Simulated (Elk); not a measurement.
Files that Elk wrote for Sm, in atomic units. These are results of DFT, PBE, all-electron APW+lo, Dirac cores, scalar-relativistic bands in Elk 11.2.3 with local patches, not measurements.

```
CELL_PARAMETERS angstrom
3.64400 0.00000 0.00000
-1.82200 3.15580 0.00000
0.00000 0.00000 5.87600
ATOMIC_POSITIONS crystal
Sm 0.33333 0.66667 0.25000
Sm 0.66667 0.33333 0.75000
```

The cell is COD entry 1540991, as deposited and not checked against the literature; nothing was relaxed.

The runs use a Γ-centred 9×9×5 k mesh, Fermi–Dirac smearing of 0.0816 eV, R·Kmax = 8 on the mean sphere radius, lmax = 10, spin-polarised from start moments Sm1 up, Sm2 up, ending with a cell moment of 13.53 μB; no run of a second program bears this one out, and levels, gaps and moments can depend on Elk's basis and start.

Where the f shell is localised, expect the real compound to differ from this run without U.

LINENGY.OUT

```
Species : 1 (Sm), atom : 1
 APW functions :
  l = 0, energy derivative = 0 :   0.1500000000    
  l = 1, energy derivative = 0 :   0.1500000000    
  l = 2, energy derivative = 0 :   0.1500000000    
  l = 3, energy derivative = 0 :   0.1500000000    
  l = 4, energy derivative = 0 :   0.1500000000    
  l = 5, energy derivative = 0 :   0.1500000000    
  l = 6, energy derivative = 0 :   0.1500000000    
  l = 7, energy derivative = 0 :   0.1500000000    
  l = 8, energy derivative = 0 :   0.1500000000    
  l = 9, energy derivative = 0 :   0.1500000000    
  l = 10, energy derivative = 0 :   0.1500000000    
 local-orbital functions :
  l.o. = 1, l = 0, energy derivative = 0 :   0.1500000000    
  l.o. = 1, l = 0, energy derivative = 1 :   0.1500000000    
  l.o. = 2, l = 1, energy derivative = 0 :   0.1500000000    
  l.o. = 2, l = 1, energy derivative = 1 :   0.1500000000    
  l.o. = 3, l = 2, energy derivative = 0 :   0.1500000000    
  l.o. = 3, l = 2, energy derivative = 1 :   0.1500000000    
  l.o. = 4, l = 3, energy derivative = 0 :   0.1500000000    
  l.o. = 4, l = 3, energy derivative = 1 :   0.1500000000    
  l.o. = 5, l = 3, energy derivative = 0 :   0.1500000000    
  l.o. = 5, l = 3, energy derivative = 0 :   0.3164464401    
  l.o. = 6, l = 0, energy derivative = 0 :   0.1500000000    
  l.o. = 6, l = 0, energy derivative = 0 :   -1.161777927    
  l.o. = 7, l = 1, energy derivative = 0 :   0.1500000000    
  l.o. = 7, l = 1, energy derivative = 0 :  -0.4070150552    
  l.o. = 8, l = 3, energy derivative = 0 :   0.1500000000    
  l.o. = 8, l = 3, energy derivative = 1 :   0.1500000000    
  l.o. = 8, l = 3, energy derivative = 2 :   0.1500000000    
Species : 1 (Sm), atom : 2
 APW functions :
  l = 0, energy derivative = 0 :   0.1500000000    
  l = 1, energy derivative = 0 :   0.1500000000    
  l = 2, energy derivative = 0 :   0.1500000000    
  l = 3, energy derivative = 0 :   0.1500000000    
  l = 4, energy derivative = 0 :   0.1500000000    
  l = 5, energy derivative = 0 :   0.1500000000    
  l = 6, energy derivative = 0 :   0.1500000000    
  l = 7, energy derivative = 0 :   0.1500000000    
  l = 8, energy derivative = 0 :   0.1500000000    
  l = 9, energy derivative = 0 :   0.1500000000    
  l = 10, energy derivative = 0 :   0.1500000000    
 local-orbital functions :
  l.o. = 1, l = 0, energy derivative = 0 :   0.1500000000    
  l.o. = 1, l = 0, energy derivative = 1 :   0.1500000000    
  l.o. = 2, l = 1, energy derivative = 0 :   0.1500000000    
  l.o. = 2, l = 1, energy derivative = 1 :   0.1500000000    
  l.o. = 3, l = 2, energy derivative = 0 :   0.1500000000    
  l.o. = 3, l = 2, energy derivative = 1 :   0.1500000000    
  l.o. = 4, l = 3, energy derivative = 0 :   0.1500000000    
  l.o. = 4, l = 3, energy derivative = 1 :   0.1500000000    
  l.o. = 5, l = 3, energy derivative = 0 :   0.1500000000    
  l.o. = 5, l = 3, energy derivative = 0 :   0.3164464401    
  l.o. = 6, l = 0, energy derivative = 0 :   0.1500000000    
  l.o. = 6, l = 0, energy derivative = 0 :   -1.161777927    
  l.o. = 7, l = 1, energy derivative = 0 :   0.1500000000    
  l.o. = 7, l = 1, energy derivative = 0 :  -0.4070150552    
  l.o. = 8, l = 3, energy derivative = 0 :   0.1500000000    
  l.o. = 8, l = 3, energy derivative = 1 :   0.1500000000    
  l.o. = 8, l = 3, energy derivative = 2 :   0.1500000000
```

LSJ.OUT

```
Expectation values are computed only over the muffin-tin
Species : 1 (Sm)
 atom : 1
  L :   0.1010091600E-17 -0.8405426693E-18  0.5824245132E-15
  S :    0.000000000       0.000000000       3.025256255    
  J :   0.1010091600E-17 -0.8405426693E-18   3.025256255    
 atom : 2
  L :   0.1010091600E-17 -0.8405426693E-18  0.5824133959E-15
  S :    0.000000000       0.000000000       3.025256255    
  J :   0.1010091600E-17 -0.8405426693E-18   3.025256255
```

EVALCORE.OUT

```
Species :    1 (Sm), atom :    1
 n =  1, l =  0, k =  1 :   -1713.388417    
 n =  2, l =  0, k =  1 :   -279.5284830    
 n =  2, l =  1, k =  1 :   -264.9125766    
 n =  2, l =  1, k =  2 :   -242.7575184    
 n =  3, l =  0, k =  1 :   -60.95179250    
 n =  3, l =  1, k =  1 :   -54.66689227    
 n =  3, l =  1, k =  2 :   -50.18071741    
 n =  3, l =  2, k =  2 :   -39.29006772    
 n =  3, l =  2, k =  3 :   -38.31589279    
 n =  4, l =  0, k =  1 :   -11.80194719    
 n =  4, l =  1, k =  1 :   -9.391929749    
 n =  4, l =  1, k =  2 :   -8.405630232    
 n =  4, l =  2, k =  2 :   -4.441146044    
 n =  4, l =  2, k =  3 :   -4.264652030    
Species :    1 (Sm), atom :    2
 n =  1, l =  0, k =  1 :   -1713.388417    
 n =  2, l =  0, k =  1 :   -279.5284830    
 n =  2, l =  1, k =  1 :   -264.9125766    
 n =  2, l =  1, k =  2 :   -242.7575184    
 n =  3, l =  0, k =  1 :   -60.95179250    
 n =  3, l =  1, k =  1 :   -54.66689227    
 n =  3, l =  1, k =  2 :   -50.18071741    
 n =  3, l =  2, k =  2 :   -39.29006772    
 n =  3, l =  2, k =  3 :   -38.31589279    
 n =  4, l =  0, k =  1 :   -11.80194719    
 n =  4, l =  1, k =  1 :   -9.391929749    
 n =  4, l =  1, k =  2 :   -8.405630232    
 n =  4, l =  2, k =  2 :   -4.441146044    
 n =  4, l =  2, k =  3 :   -4.264652030
```

Problem. The reference level, the Fermi level, lies at 0.24929 Ha. How far below it, in eV, is the 3d3/2 level of the first atom?

Solution. 1075.9 eV.

Timing: the Elk run behind this (2 atoms in its input) took 4.3 min of wall time on one thread of Arm Neoverse V1. Command: `OMP_NUM_THREADS=1 elk`. The host was shared with other jobs.
